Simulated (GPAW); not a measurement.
Runs of GPAW 26.7.0 on TiAl3. The structure is cubic, space group Pm-3m (No. 221). The conventional cell has a = 3.956 Å, b = 3.956 Å, c = 3.956 Å, α = 90.00°, β = 90.00°, γ = 90.00°. Ti (site symmetry m-3m) is surrounded by 12 Al at 2.80 Å. Al (site symmetry 4/mmm) is surrounded by 4 Ti at 2.80 Å and 8 Al at 2.80 Å. The cell comes from a database or a generator and needn't be the stable form of this composition.

```tsv
task	level	potentials or basis	cell	optimizer	fmax	max steps	convergence	band path	gap on the mesh (eV)	pressure (GPa)	V0 of scaled cells (Å³/atom)	relaxed volume (Å³/atom)	B0 (GPa)
relaxation of cell and atoms	PBEsol+D3(BJ)+ATM	PAW data sets generated in the run's folder for this functional, pw	relaxed	BFGS	0.02 eV/Å	60	density=1e-05 forces=0.0001	-	none	0.2	-	14.89	-
relaxation of cell and atoms	PBEsol+D4	PAW data sets generated in the run's folder for this functional, pw	relaxed	BFGS	0.02 eV/Å	60	density=1e-05 forces=0.0001	-	none	0.1	-	(c)	-
relaxation of cell and atoms	PBEsol+D3(BJ)	PAW data sets generated in the run's folder for this functional, pw	relaxed	BFGS	0.02 eV/Å	60	density=1e-05 forces=0.0001	-	none	0.2	-	14.80	-
relaxation of cell and atoms	PBEsol	PAW data sets generated in the run's folder for this functional, pw	relaxed	BFGS	0.02 eV/Å	60	density=1e-05 forces=0.0001	-	none	0.0	-	15.41	-
equation of state	LDA	the program's PAW data sets (release 1.2.1) made for this functional, pw	as given	-	-	-	-	-	-	-	(b)	-	(a)
band structure	PBEsol	PAW data sets generated in the run's folder for this functional, pw	as given	-	-	-	-	GXMGRX,MR	-	(d)	-	-	-
relaxation of cell and atoms	PBEsol+D3	PAW data sets generated in the run's folder for this functional, pw	relaxed	BFGS	0.02 eV/Å	60	density=1e-05 forces=0.0001	-	none	0.1	-	15.01	-
band structure	LDA	the program's PAW data sets (release 1.2.1) made for this functional, pw	as given	-	-	-	-	GXMGRX,MR	-	-3.6	-	-	-
equation of state	PBEsol	PAW data sets generated in the run's folder for this functional, pw	as given	-	-	-	-	-	-	-	15.45	-	112
```

Alike in all rows: no spin polarisation; k mesh 7 × 7 × 7; cutoff (eV) 600; smearing fermi-dirac 0.05 eV.

Question: Estimate the missing entries.

Answer: (a) 117; (b) 15.01; (c) 15.14; (d) -0.5.

Caveats: the real-space grid changes only in steps as the cell moves (some runs); pairwise dispersion overbinds metals, which lowers pressure and volume (some runs).

A k mesh can miss the band edges.

A gap of «none» marks a metal or a gap under the smearing width.

Not every run made on this cell is shown here.

Timing: 9 timed runs behind this (inputs of 4 atoms) took 41 s to 1.9 min of wall time each (median 46 s), on one thread of Arm Neoverse V2. Among them: PBEsol cell relaxation, 41 s; PBEsol+D3 cell relaxation, 45 s; PBEsol+D4 cell relaxation, 46 s; LDA band structure, 55 s; LDA equation of state, 1.8 min; PBEsol equation of state, 1.9 min. The times give a sense of scale, and aren't a controlled comparison. The hosts were shared, so the times are rough.
